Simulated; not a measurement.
Structure from Materials Project entry mp-20300 (possibly hypothetical), not relaxed further. The listed cell was then made from it by scaling, straining or moving an atom.

EuP: DFT, PBEsol, PAW with the program's default frozen-core files, scalar-relativistic. What sets it apart from a plain run of this crystal: volume scaled by 1.05.

```yaml
crystal:
  lattice:
    - [0.0, 3.0065749653, 3.0065749653]
    - [3.0065749653, 0.0, 3.0065749653]
    - [3.0065749653, 3.0065749653, 0.0]
  atoms:
    - { symbol: Eu, position: [0.0, 0.0, 0.0], spin: 7.0 }
    - { symbol: P, position: [0.5, 0.5, 0.5] }
magnetization:
  spin_polarized: true
kpoints:
  mp_grid: { grid: [10, 10, 10] }
scf:
  occupations: { method: fermi_dirac, width: 0.05 }
hamiltonian:
  xc: pbesol
  pseudopotentials: { kind: paw }
output:
  forces: true
  stress: true
  eigenvalues: true
  efg: { contact_densities: true }
```

Output (standing set-up lines are left out):

```
Crystal: 2 atoms, lattice volume = 54.356 Å³
Basis set: ecut = 420 eV, 1067 PW (Γ), exchange–correlation on 60×60×60 points (8 copies of the dense FFT grid, shifted against one another)
Space group: Fm-3m (ITA 225), of the structure as read, at distance tolerance 3.8e-5 Å
Magnetic group: BNS 225.116 (UNI 1618), of the structure as read, at distance tolerance 3.8e-5 Å
SCF iter   1: F=—  HF=-9406.628172 eV  |F-HF|=—  |Δ(HF+E_count)|=         —  Δρ=2.36e-2 (↑2.28e-2 ↓2.36e-2)  dr2=8.60e-1  dr2_m=1.75e-1  M=6.222 μB ∫|m|=6.578 μB  β_m=0.30  ethr=3.10e-3  ⟨swp⟩=6.0  Hψ=8845  notcnv=0
Mixer restart at iter 1: flushing history
preconditioner: auto → Kerker (q_TF=auto, 2.347 Å⁻¹)  [metal: Δε(μ)=0.002 eV  Ē_g=11.071 eV  σ=0.050 eV  W_gap=0.01  n_scr=14 (ndim 8)  ℏωp=22.5 eV  f_vac=0.000  D(μ)=5.83/eV (n_scr^D=64)]
spin=Collinear: Kerker preconditioning applied to the charge; magnetization (m = ρ↑ − ρ↓) channel mixes plain (no charge-response kernel on spin).
SCF iter   2: F=—  HF=-9406.612757 eV  |F-HF|=—  |Δ(HF+E_count)|=   1.54e-2  Δρ=1.71e-2 (↑1.68e-2 ↓1.71e-2)  dr2=4.38e-1  dr2_m=9.33e-2  M=6.217 μB ∫|m|=6.605 μB  β_m=0.65  ethr=3.10e-3  ⟨swp⟩=1.8  Hψ=2973  notcnv=0  defer=52
SCF iter   3: F=—  HF=-9406.668306 eV  |F-HF|=—  |Δ(HF+E_count)|=   5.55e-2  Δρ=6.14e-3 (↑6.14e-3 ↓2.19e-3)  dr2=2.39e-2  dr2_m=4.78e-3  M=6.217 μB ∫|m|=6.709 μB  β_m=0.82  ethr=1.99e-3  ⟨swp⟩=2.5  Hψ=3139  notcnv=0  defer=129
SCF iter   4: F=—  HF=-9406.706552 eV  |F-HF|=—  |Δ(HF+E_count)|=         —  Δρ=2.61e-3 (↑2.61e-3 ↓1.18e-3)  dr2=7.38e-3  dr2_m=6.93e-4  M=6.214 μB ∫|m|=6.742 μB  β_m=0.82  ethr=1.09e-4  ⟨swp⟩=2.9  Hψ=4121  notcnv=0  defer=113
Mixer restart at iter 4: flushing history
SCF iter   5: F=—  HF=-9406.715502 eV  |F-HF|=—  |Δ(HF+E_count)|=   8.95e-3  Δρ=3.35e-3 (↑3.35e-3 ↓6.44e-4)  dr2=9.32e-3  dr2_m=1.18e-3  M=6.230 μB ∫|m|=6.767 μB  β_m=0.91  ethr=3.36e-5  ⟨swp⟩=2.4  Hψ=2770  notcnv=0  defer=112
SCF iter   6: F=—  HF=-9406.721838 eV  |F-HF|=—  |Δ(HF+E_count)|=   6.34e-3  Δρ=7.64e-4 (↑7.64e-4 ↓5.36e-4)  dr2=1.44e-3  dr2_m=1.68e-5  M=6.232 μB ∫|m|=6.773 μB  β_m=0.96  ethr=3.36e-5  ⟨swp⟩=2.1  Hψ=3500  notcnv=0  defer=112
SCF iter   7: F=—  HF=-9406.722665 eV  |F-HF|=—  |Δ(HF+E_count)|=   8.27e-4  Δρ=2.53e-4 (↑2.31e-4 ↓2.53e-4)  dr2=1.71e-4  dr2_m=6.54e-7  M=6.244 μB ∫|m|=6.793 μB  β_m=0.98  ethr=6.55e-6  ⟨swp⟩=2.1  Hψ=3609  notcnv=0  defer=112
SCF iter   8: F=—  HF=-9406.722823 eV  |F-HF|=—  |Δ(HF+E_count)|=   1.59e-4  Δρ=1.31e-4 (↑1.31e-4 ↓8.65e-5)  dr2=2.33e-5  dr2_m=1.85e-6  M=6.239 μB ∫|m|=6.790 μB  β_m=0.99  ethr=7.78e-7  ⟨swp⟩=2.5  Hψ=2887  notcnv=0  defer=112
SCF iter   9: F=—  HF=-9406.724356 eV  |F-HF|=—  |Δ(HF+E_count)|=   1.53e-3  Δρ=7.99e-5 (↑7.99e-5 ↓1.94e-5)  dr2=3.33e-6  dr2_m=6.88e-7  M=6.238 μB ∫|m|=6.789 μB  β_m=0.99  ethr=1.06e-7  ⟨swp⟩=2.6  Hψ=2723  notcnv=0  defer=112
SCF iter  10: F=—  HF=-9406.724358 eV  |F-HF|=—  |Δ(HF+E_count)|=   2.07e-6  Δρ=5.42e-6 (↑4.46e-6 ↓5.42e-6)  dr2=5.57e-8  dr2_m=2.01e-9  M=6.237 μB ∫|m|=6.789 μB  β_m=1.00  ethr=1.51e-8  ⟨swp⟩=2.0  Hψ=2827  notcnv=0  defer=112
SCF iter  11: F=-9406.724358 eV  HF=-9406.724358 eV  |F-HF|=5.10e-9  |Δ(HF+E_count)|=   2.43e-8  Δρ=1.65e-6 (↑1.43e-6 ↓1.65e-6)  dr2=9.23e-9  dr2_m=1.13e-10  M=6.237 μB ∫|m|=6.789 μB  ethr=2.53e-10  ⟨swp⟩=6.6  Hψ=9306  notcnv=0
SCF 1 converged in 11 iterations: F = -9406.724358 eV  dr2 = 9.23e-9
  greatest PAW one-centre occupation: 1.000 electrons in one spin orbital (limit 2), on the Eu atom at site 0 (counted from 0), in its partial waves of l = 0
SCF converged after 11 iterations
Magnetization: 6.2374 μB (14.1187 up, 7.8813 down)
Absolute magnetization: 6.7891 μB (∫|ρ↑−ρ↓|, with the PAW one-centre terms)
Spin contamination: 0.2567 ħ² per cell (⟨S²⟩ above its minimum at these occupations)
Per-site moments (μB) at R_I (Å): [(6.436786567579124, 1.24021217318625), (-0.2403937105110521, 1.24021217318625)]
Free energy (F): -9406.724358 eV
Harris-Foulkes:  -9406.724358 eV  (|F-HF|=5.10e-9)
Internal energy: -9406.690769 eV  (E = F + TS)
E sigma→0 (E₀):  -9406.707564 eV
Entropy (-TS):   -0.033589 eV (-16.795 meV/atom)
Fermi energy:    8.252871 eV
--- Per-component energies (eV) ---
  E_band       = -31.968067
  E_kinetic    = 426.209626
  E_local      = -2150.528281  (includes V_loc(G=0)·N_el)
  E_nonlocal   = 491.147880
  E_hartree    = 842.754118
  E_xc         = -239.960185
  E_vxc        = -266.830628  (∫ρ·V_xc dr)
  E_paw        = -6831.377341  (= ΣΔE_a)
  E_vpaw       = -217.475721  (= ΣTr[D̂ρ^β])
  E_aug_tail   = 0.000003  (compensation charges beyond the density's cutoff)
  E_ewald      = -1945.569515
  E_core_change = 0.632927  (= ΣΔE_core)
  E_smearing   = -0.033589  (= −TS)
  E_closure    = 0.000000  (closes the sum)
  Σ components = -9406.724358   (vs F -9406.724358, Δ=0.00e0)
--- Forces (eV/Å), atoms counted from 1 ---
  atom   1  Eu    -0.00000000     0.00000000    -0.00000000
  atom   2  P      0.00000000    -0.00000000    -0.00000000
  max |Σ_I F_I| component: 1.54e-30 eV/Å
--- Stress (GPa, compression-positive) ---
       -6.375590       0.000000       0.000000
        0.000000      -6.375590      -0.000000
        0.000000      -0.000000      -6.375590
  P = ⅓ Tr σ = -6.3756 GPa (-63.756 kbar)
--- PAW observables at the nuclei: V_zz in 10²¹ V/m², potentials from the cell's mean, atoms counted from 1 ---
  atom   1  Eu V_zz =    +0.000000   η = 0.0000   by run symmetry: forbidden
            electrostatic potential = -11493.859410 V   contact ρ = 3673003.188268 e/Å³   contact ρ_s (e/Å³): all electrons +3.912604, valence +61.385354
  atom   2  P  V_zz =    -0.000000   η = 0.0000   by run symmetry: forbidden
            electrostatic potential = -1496.963121 V   contact ρ = 15964.062143 e/Å³   contact ρ_s (e/Å³): all electrons -0.709218, valence -0.677006
--- Band table (eV; the first three rows and the last of 94) ---
  k-point 0 ↑: bands = ["-32.4962", "-11.0223", "-11.0223", "-11.0223", "-0.8282", "7.5887", "7.5887", "7.5887", "7.9174", "8.0060", "8.0060", "8.0060", "9.7185", "9.7185", "9.7185", "10.7197", "10.7197", "10.7197", "11.4632"]
  k-point 1 ↑: bands = ["-32.4952", "-11.0460", "-11.0245", "-11.0245", "-0.7268", "7.4836", "7.5762", "7.5762", "7.9200", "7.9960", "7.9960", "8.0063", "9.0505", "9.2791", "9.2791", "10.9270", "10.9270", "10.9620", "12.0377"]
  k-point 2 ↑: bands = ["-32.4927", "-11.1070", "-11.0302", "-11.0302", "-0.4480", "7.0172", "7.5305", "7.5305", "7.9266", "7.9726", "7.9726", "8.0071", "8.3382", "8.6551", "8.6551", "11.2043", "11.3905", "11.3905", "13.2008"]
  k-point 46 ↓: bands = ["-29.5962", "-9.0903", "-9.0409", "-9.0036", "-0.0594", "7.0489", "7.1260", "7.3840", "11.1678", "12.0929", "12.4448", "12.4521", "12.4589", "12.5867", "12.6210", "12.9286", "13.5589", "13.6088", "14.8327"]
```

Where the f shell is localised, expect the real compound to differ from this run without U.

Other magnetic orders may lie lower; this is the state that the run reached.

Timing: the run behind this (2 atoms in its input) took 9.4 s (wall time) on one thread (processor not recorded). The program was a development build.
